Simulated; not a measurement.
## Nb₂Al: competing structures

Method: DFT PBE, scalar-relativistic, plane waves, PAW. Settings: cutoff 420 eV, Γ-centred meshes no coarser than 0.19 Å⁻¹ for metals and 0.3 Å⁻¹ for insulators (2π included), Gaussian smearing.

Temperature and zero-point effects are left out. The comparison covers the computed candidates alone. The k mesh leaves about 4 meV/atom of noise in metals. No run is spin-polarised.

```csv
#,started from,space group,atoms,V (Å³/atom),ΔE (meV/atom),gap on mesh (eV)
1,database cell,P4_2/mnm (No. 136),30,17.2,0,0.00
2,sites of a reported YCd2 cell,P-3m1 (No. 164),3,17.5,176,0.00
3,"AlB2 type, changed",P6/mmm (No. 191),3,17.6,226,0.00
4,"ThSi2 type, changed",I4_1/amd (No. 141),6,19.1,746,0.00
```

The lowest structure: Space group P4_2/mnm (No. 136), tetragonal, a = 9.985 Å, c = 5.180 Å. Al on Wyckoff site a (2 atoms of the primitive cell) is coordinated by 4 Al at 2.70 Å and 8 Nb at 2.88–2.98 Å; around Al on Wyckoff site i (8 atoms of the primitive cell) lie 2 Al at 2.70–2.75 Å and 10 Nb at 2.80–3.05 Å; around Nb on Wyckoff site f (4 atoms of the primitive cell) lie 3 Nb at 2.77–2.93 Å, 6 Al at 2.98–3.05 Å and 6 Nb at 3.22–3.30 Å; Nb on Wyckoff site i (8 atoms of the primitive cell) is coordinated by 2 Nb at 2.64–2.77 Å, 4 Al at 2.80–2.83 Å and 8 Nb at 3.16–3.19 Å; Nb on Wyckoff site j (8 atoms of the primitive cell) is coordinated by 2 Nb at 2.56–2.62 Å, 5 Al at 2.88–2.92 Å and 7 Nb at 3.16–3.30 Å. Its energy against the elements is -0.30 eV/atom. The zero of energy is the lowest elemental structures computed at the same level; no fitted shifts are applied.

```xyz
30
Lattice="9.9854 0.0000 0.0000 0.0000 9.9854 0.0000 0.0000 0.0000 5.1795" Properties=species:S:1:pos:R:3 pbc="T T T"
Al    0.0000    0.0000    0.0000
Al    4.9927    4.9927    2.5898
Al    9.3176    2.6116    0.0000
Al    2.3811    4.3250    2.5898
Al    7.6043    5.6604    2.5898
Al    0.6677    7.3738    0.0000
Al    4.3250    2.3811    2.5898
Al    5.6604    7.6043    2.5898
Al    2.6116    9.3176    0.0000
Al    7.3738    0.6677    0.0000
Nb    3.9553    3.9553    0.0000
Nb    1.0373    8.9480    2.5898
Nb    8.9480    1.0373    2.5898
Nb    6.0300    6.0300    0.0000
Nb    4.6419    1.2735    0.0000
Nb    3.7192    9.6346    2.5898
Nb    6.2662    0.3507    2.5898
Nb    5.3434    8.7119    0.0000
Nb    9.6346    3.7192    2.5898
Nb    0.3507    6.2662    2.5898
Nb    1.2735    4.6419    0.0000
Nb    8.7119    5.3434    0.0000
Nb    1.8120    1.8120    1.3092
Nb    3.1807    6.8047    3.8990
Nb    6.8047    3.1807    3.8990
Nb    8.1734    8.1734    1.3092
Nb    6.8047    3.1807    1.2805
Nb    3.1807    6.8047    1.2805
Nb    1.8120    1.8120    3.8703
Nb    8.1734    8.1734    3.8703
```

The second: Space group P-3m1 (No. 164), trigonal, a = 4.694 Å, c = 2.753 Å. Al is coordinated by 2 Al at 2.75 Å, 6 Nb at 2.88 Å and 6 Nb at 3.25 Å; Nb is coordinated by 5 Nb at 2.75–2.83 Å, 3 Al at 2.88 Å, 3 Al at 3.25 Å and 3 Nb at 3.33 Å.

Timing: 8 of the runs behind this needed 1.9 s to 3.3 min of wall time each (median 31 s), on 1 to 4 threads of Intel Xeon 6975P-C (Granite Rapids), where recorded. Launch command of the longest: `dft run input.yaml --threads 4 --pin off --max-ram 10240MiB --backend cpu --events-out ev --progress --plain --runs-dir out`. Some hosts were shared, so the times are rough. The program was a development build.
